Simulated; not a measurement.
Input, command and steps of a relaxation.

```yaml
crystal:
  lattice:
    - [-2.0682825507, 2.0682825507, 3.8627441591]
    - [2.0682825507, -2.0682825507, 3.8627441591]
    - [2.0682825507, 2.0682825507, -3.8627441591]
  atoms:
    - { symbol: Mo, position: [0.2637232434, 0.2637232434, 0.0] }
    - { symbol: Mo, position: [0.0137232434, 0.5137232434, 0.5] }
    - { symbol: Mo, position: [0.4862767566, 0.9862767566, 0.5] }
    - { symbol: Mo, position: [0.7362767566, 0.7362767566, 0.0] }
    - { symbol: "N", position: [0.0, 0.0, 0.0] }
    - { symbol: "N", position: [0.75, 0.25, 0.5] }
basis:
  ecutwfc: 420
kpoints:
  mp_grid: { grid: [12, 12, 12] }
hamiltonian:
  xc: pbe
scf:
  occupations: { method: gaussian, width: 0.1 }
output:
  forces: true
  stress: true
  eigenvalues: true
relax:
  adjacent_minimum: "off"
  f_tol: 0.01
  max_steps: 30
  cell: { stress_tol: 0.1, fix: [volume] }
```

```bash
dft run input.yaml --threads 1 --pin off --max-ram 2560MiB --backend cpu --events-out ev --progress --plain --runs-dir out
```

Theory: DFT PBE, scalar-relativistic, plane waves, PAW.

The volume is held at 0.91 times that of the relaxed cell.

Of 4 frames 3 are shown, positions in Å and forces in eV/Å; the SCF threshold varies from step to step. Steps run on the plane waves of an earlier cell, with a Pulay correction in the pressure. The basis is chosen afresh for the last frame, the zero of the energies, and at times for earlier ones too; energy and pressure step there, also at an unchanged geometry.

```xyz
6
Lattice="-2.0683 2.0683 3.8627 2.0683 -2.0683 3.8627 2.0683 2.0683 -3.8627" Properties=species:S:1:pos:R:3:forces:R:3 pbc="T T T" step=1 free_energy_over_end_meV_per_atom=0.60 pressure_GPa=34.66
Mo    0.0000    0.0000    2.0374    0.0000    0.0000    0.1617
Mo    2.0683    0.0000    0.1060    0.0000    0.0000    0.1617
Mo    2.0683    0.0000    3.7567    0.0000    0.0000   -0.1617
Mo    0.0000    0.0000    5.6881    0.0000    0.0000   -0.1617
N     0.0000    0.0000    0.0000    0.0000    0.0000    0.0000
N     0.0000    2.0683    1.9314    0.0000    0.0000    0.0000
6
Lattice="-2.0711 2.0711 3.8522 2.0711 -2.0711 3.8522 2.0711 2.0711 -3.8522" Properties=species:S:1:pos:R:3:forces:R:3 pbc="T T T" step=2 free_energy_over_end_meV_per_atom=0.02 pressure_GPa=34.20
Mo    0.0000    0.0000    2.0411    0.0000    0.0000    0.0139
Mo    2.0711    0.0000    0.1150    0.0000    0.0000    0.0139
Mo    2.0711    0.0000    3.7372    0.0000    0.0000   -0.0139
Mo    0.0000    0.0000    5.6633    0.0000    0.0000   -0.0139
N     0.0000    0.0000    0.0000    0.0000    0.0000    0.0000
N     0.0000    2.0711    1.9261    0.0000    0.0000    0.0000
6
Lattice="-2.0719 2.0719 3.8491 2.0719 -2.0719 3.8491 2.0719 2.0719 -3.8491" Properties=species:S:1:pos:R:3:forces:R:3 pbc="T T T" step=4 free_energy_over_end_meV_per_atom=0.00 pressure_GPa=34.12
Mo    0.0000    0.0000    2.0410    0.0000    0.0000   -0.0027
Mo    2.0719    0.0000    0.1165    0.0000    0.0000   -0.0027
Mo    2.0719    0.0000    3.7327    0.0000    0.0000    0.0027
Mo    0.0000    0.0000    5.6573    0.0000    0.0000    0.0027
N     0.0000    0.0000    0.0000    0.0000    0.0000    0.0000
N     0.0000    2.0719    1.9246    0.0000    0.0000    0.0000
```

The run took 2 min on 1 thread of Arm Neoverse V1 (shared host), peak memory 0.58 GiB.